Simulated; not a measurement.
Polymorphs of Ba3N

The calculation used an electronic-structure code, DFT PBE, scalar-relativistic, plane waves, PAW. Settings: cutoff 420 eV, Γ-centred meshes no coarser than 0.19 Å⁻¹ for metals and 0.3 Å⁻¹ for insulators (2π included), Gaussian smearing.

All energies are static (0 K, no zero-point motion). Only the structures computed here compete, so a lower one can exist. The k mesh leaves about 4 meV/atom of noise in metals. Magnetic atoms first started from parallel or listed moments, and other orders weren't tried. A dash marks a run without spin. The functional can misorder magnetic and non-magnetic phases.

```tsv
#	started from	space group	atoms	V (Å³/atom)	ΔE (meV/atom)	gap on mesh (eV)	net m per atom / largest site m (μB)
1	database cell	P6_3/mcm (No. 193)	8	45.3	0	0.00	-
2	Na3As type, changed	P6_3/mmc (No. 194)	8	45.9	476	0.00	-
3	Li3N type	P6/mmm (No. 191)	4	36.3	571	0.00	-
4	Cu3Au (L1_2) type	Pm-3m (No. 221)	4	30.5	1090	0.00	-
5	A15 type	Pm-3n (No. 223)	8	34.5	1265	0.00	0.56 / 0.28
```

The lowest structure: Space group P6_3/mcm (No. 193), hexagonal, a = 7.711 Å, c = 7.036 Å. Ba is coordinated by 2 N at 2.73 Å; N has 6 Ba at 2.73 Å and 2 N at 3.52 Å. Its energy against the elements is -0.34 eV/atom. Energies over the elements count from the lowest elemental structures computed at the same level (N₂ as a molecule), with no empirical corrections.

```
Ba N
1.0
     7.71118    0.00000    0.00000
    -3.85559    6.67808    0.00000
     0.00000    0.00000    7.03597
Ba N
6 2
Direct
  0.00000 0.73004 0.75000
  0.00000 0.26996 0.25000
  0.73004 0.73004 0.25000
  0.73004 0.00000 0.75000
  0.26996 0.26996 0.75000
  0.26996 0.00000 0.25000
  0.00000 0.00000 0.50000
  0.00000 0.00000 0.00000
```

The second: Space group P6_3/mmc (No. 194), hexagonal, a = 6.723 Å, c = 9.379 Å. Ba on Wyckoff site b (2 atoms of the primitive cell) is coordinated by 3 N at 3.88 Å (next Ba at 4.51 Å); around Ba on Wyckoff site f (4 atoms of the primitive cell) lie 1 N at 2.30 Å; N has 2 Ba at 2.30 Å.

Problem. Which structure would take over first under pressure, if all were incompressible?

Solution. Number 3, P6/mmm (No. 191), has the least ΔE/ΔV: 571 meV/atom over 45.29 − 36.30 Å³/atom, about 10 GPa. This crude estimate ignores compression.

Timing: 9 of the runs behind this needed 3.5 s to 2.5 min of wall time each (median 36 s), on one thread of Arm Neoverse V2 or Intel Xeon Platinum 8488C (Sapphire Rapids), where recorded. For example: PBE relaxation (2 atoms), 25 s; PBE cell relaxation (6 runs), 22 s to 2.5 min each. Launch command of the longest: `dft run input.yaml --threads 1 --pin off --max-ram 2560MiB --backend cpu --events-out ev --progress --plain --runs-dir out`. This isn't a like-for-like benchmark. Some hosts were shared with other jobs. The program was a development build.
